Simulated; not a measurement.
The system is LaAs.

```
La As
1.0
     0.00000    3.07550    3.07550
     3.07550    0.00000    3.07550
     3.07550    3.07550    0.00000
La As
1 1
Direct
  0.50000 0.50000 0.50000
  0.00000 0.00000 0.00000
```

* Program: an electronic-structure code
* Task: single point
* Functional: PBE
* Potentials or basis: all-electron LAPW, scalar-relativistic
* Cutoff: 170 eV (chosen from the basis error)
* Basis error allowed: 0.001 eV/atom
* k mesh: 8 × 8 × 8
* Occupations: fermi-dirac, width 0.05 eV
* Spin: no spin polarisation

On this cell: pressure 1.5 GPa; largest force zero by symmetry; band gap on the k mesh none (metal or under the smearing width).

The same run follows on a disturbed copy (atoms moved at random, drawn with an rms of 0.05 Å):

```
La As
1.0
     0.00000    3.07550    3.07550
     3.07550    0.00000    3.07550
     3.07550    3.07550    0.00000
La As
1 1
Cartesian
  3.0823 3.0753 3.0294
  0.0085 0.0486 0.0106
```

Problem. What changes?

Solution. The energy (extrapolated to zero smearing) moves by +3.7 meV/atom; pressure 1.5 GPa; largest force 0.210 eV/Å; band gap on the k mesh none (metal or under the smearing width).

Forces in eV/Å, atoms in the order of the input:
```
La   0.005  0.136  0.159
As  -0.005 -0.136 -0.159
```

Stress tensor (GPa, compression positive):
```
 1.40  0.00  0.00
 0.00  1.59 -0.07
 0.00 -0.07  1.66
```

Of two timed runs behind this (PBE single point; inputs of 2 atoms), the shorter took 4.5 s of wall time and the longer 42 s, on 2 threads of Intel Xeon Platinum 8488C (Sapphire Rapids). Launch command: `dft run input.yaml --threads 2 --pin off --max-ram 5120MiB --backend cpu --events-out ev --progress --plain --runs-dir out`. The hosts were shared with other jobs. The program was a development build.
